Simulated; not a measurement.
# YbAl3 (Pm-3m): equation of state

How stiff is YbAl3 (Pm-3m)? Energies and pressures are computed at volumes on both sides of the relaxed cell and fitted.

Method: DFT PBE, scalar-relativistic, plane waves, PAW.

## 1. The structure to begin with

The structure is cubic, space group Pm-3m (No. 221). The conventional cell has a = 4.226 Å, b = 4.226 Å, c = 4.226 Å, α = 90.00°, β = 90.00°, γ = 90.00°. Yb (site symmetry m-3m) has 12 Al at 2.99 Å as nearest neighbours. Al (site symmetry 4/mmm) has 4 Yb at 2.99 Å and 8 Al at 2.99 Å as nearest neighbours.

Structure file:

```
CELL_PARAMETERS angstrom
4.22585 0.00000 0.00000
0.00000 4.22585 0.00000
0.00000 0.00000 4.22585
ATOMIC_POSITIONS crystal
Yb 0.00000 0.00000 0.00000
Al 0.00000 0.50000 0.50000
Al 0.50000 0.50000 0.00000
Al 0.50000 0.00000 0.50000
```

An earlier run at PBE left this cell at 18.866 Å³/atom and 0.00 GPa (10×10×10 mesh).

Volume factors to run: 0.980, 1.020, 0.960, 1.040.

## 2. At 0.980 of the relaxed volume

Contents of input.yaml:

```yaml
crystal:
  lattice:
    - [4.1974831944, 0.0, 0.0]
    - [0.0, 4.1974831944, 0.0]
    - [0.0, 0.0, 4.1974831944]
  atoms:
    - { symbol: Yb, position: [0.0, 0.0, 0.0] }
    - { symbol: Al, position: [0.0, 0.5, 0.5] }
    - { symbol: Al, position: [0.5, 0.5, 0.0] }
    - { symbol: Al, position: [0.5, 0.0, 0.5] }
basis:
  ecutwfc: 420
  ecutrho_ratio: 4
kpoints:
  mp_grid: { grid: [10, 10, 10] }
hamiltonian:
  xc: pbe
scf:
  occupations: { method: gaussian, width: 0.05 }
output:
  forces: true
  stress: true
  eigenvalues: true
```

Command:

```console
dft run input.yaml --threads 2 --pin off --max-ram 5120MiB --backend cpu --events-out ev --progress --plain --runs-dir out
```

The runs that follow: Volume × 1.020; At 0.960 of the relaxed volume; Scaling the volume by 1.040.

**Question.** What will these runs give? Wanted: V0; B0; B0′; scatter of the fit.

**Answer**, as computed:

```
          quantity           value
                V0  18.866 Å³/atom
                B0          70 GPa
               B0′             4.4
scatter of the fit  0.001 meV/atom
```

What this shows: A third-order Birch–Murnaghan fit puts the minimum at 18.87 Å³/atom with a bulk modulus of 70 GPa. One per cent of compression takes about 0.70 GPa. These are values at 0 K without zero-point motion. Spin polarisation wasn't allowed in this run. No U acts on the 4f shell, so its levels can lie too near the Fermi level. Spin–orbit coupling is left out, though the cell holds Yb; it splits the 4f levels.

Cost: 5 of the runs behind this (PBE single point; inputs of 4 atoms) took 3.2 to 20 s of wall time each (median 3.7 s), on 2 threads of Arm Neoverse V1. The hosts were shared with other jobs. The program was a development build.
